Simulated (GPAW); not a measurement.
Crystal: MnRh.

```
Rh Mn
1.0
     3.04400    0.00000    0.00000
     0.00000    3.04400    0.00000
     0.00000    0.00000    3.04400
Rh Mn
1 1
Direct
  0.50000 0.50000 0.50000
  0.00000 0.00000 0.00000
```

Base run:

* Program: GPAW 26.7.0
* Functional: PBEsol
* Potentials or basis: PAW data sets generated in the run's folder for this functional
* Cutoff: 600 eV
* Basis: pw
* k mesh: 9 × 9 × 9
* Occupations: fermi-dirac, width 0.05 eV
* Spin: collinear spin, ferromagnetic start
* Starting moments: [0.6, 4.0] μB
* Hubbard terms: Mn d U = 4 eV

Its results: pressure 7.1 GPa; net moment 4.49 μB per cell; site moments Rh +0.10; Mn +4.18 μB.

Question: After a change of settings the same cell gave: pressure 12.7 GPa; net moment 4.80 μB per cell; site moments Rh +0.20; Mn +4.37 μB. Which change was it?
A. hubbard terms from Mn d U = 4 eV to none
B. hubbard terms from Mn d U = 4 eV to Mn d U = 1 eV
C. hubbard terms from Mn d U = 4 eV to Mn d U = 6 eV
D. spin from collinear spin, ferromagnetic start to collinear spin, ferromagnetic start, spin-orbit coupling; hubbard terms from Mn d U = 4 eV to none

Answer: C.

Caveats: the U is typed as a test and isn't derived for this compound.

Not every run made on this cell is shown here.

Wall-clock times with 2 atoms in the input: PBEsol+U band structure (6 runs), 73 to 96 s each; PBEsol band structure (2 runs), 92 to 99 s each. They ran on one thread of various Arm Neoverse and Intel Xeon processors. Each time covers all that its run computed. The hosts were shared with other jobs.
